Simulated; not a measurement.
The system is TiAs.

```xyz
4
Lattice="3.6802 0.0000 0.0000 -1.8401 3.1871 0.0000 0.0000 0.0000 6.0237" Properties=species:S:1:pos:R:3 pbc="T T T"
As    0.0000    2.1248    1.5059
As    1.8401    1.0624    4.5178
Ti    0.0000    0.0000    0.0000
Ti    0.0000    0.0000    3.0118
```

The cell is a database's computed one.

Base run:

* Program: an electronic-structure code
* Functional: PBEsol
* Potentials or basis: all-electron LAPW, scalar-relativistic
* Cutoff: 244 eV
* Density cutoff: 976 eV
* Basis error allowed: 0.002 eV/atom
* k mesh: 8 × 8 × 5
* Occupations: fermi-dirac, width 0.05 eV
* Spin: no spin polarisation
* Hubbard terms: Ti d U = 4 eV

Its results: band gap on the k mesh none (metal or under the smearing width); pressure 1.5 GPa.

Q: After a change of settings the same cell gave: band gap on the k mesh none (metal or under the smearing width); pressure -1.6 GPa. Which change was it?
A. basis error allowed from 0.002 eV/atom to 0.001 eV/atom; hubbard terms from Ti d U = 4 eV to none
B. hubbard terms from Ti d U = 4 eV to Ti d U = 6 eV
C. hubbard terms from Ti d U = 4 eV to Ti d U = 2 eV

A: C.

Caveats: U is the effective U less J, on atomic orbitals that reach past the spheres; U without spin polarisation on a metal has little footing; the U is typed as a test and isn't derived for this compound.

Not every run made on this cell is shown here.

Cost: 7 timed runs behind this (inputs of 4 atoms) took 12 to 39 s of wall time each (median 17 s), on 2 threads of various AMD EPYC and Arm Neoverse processors. Of these: PBEsol single point, 12 s; PBEsol band structure, 38 s. This isn't a like-for-like benchmark. The hosts were shared with other jobs. The program was a development build.
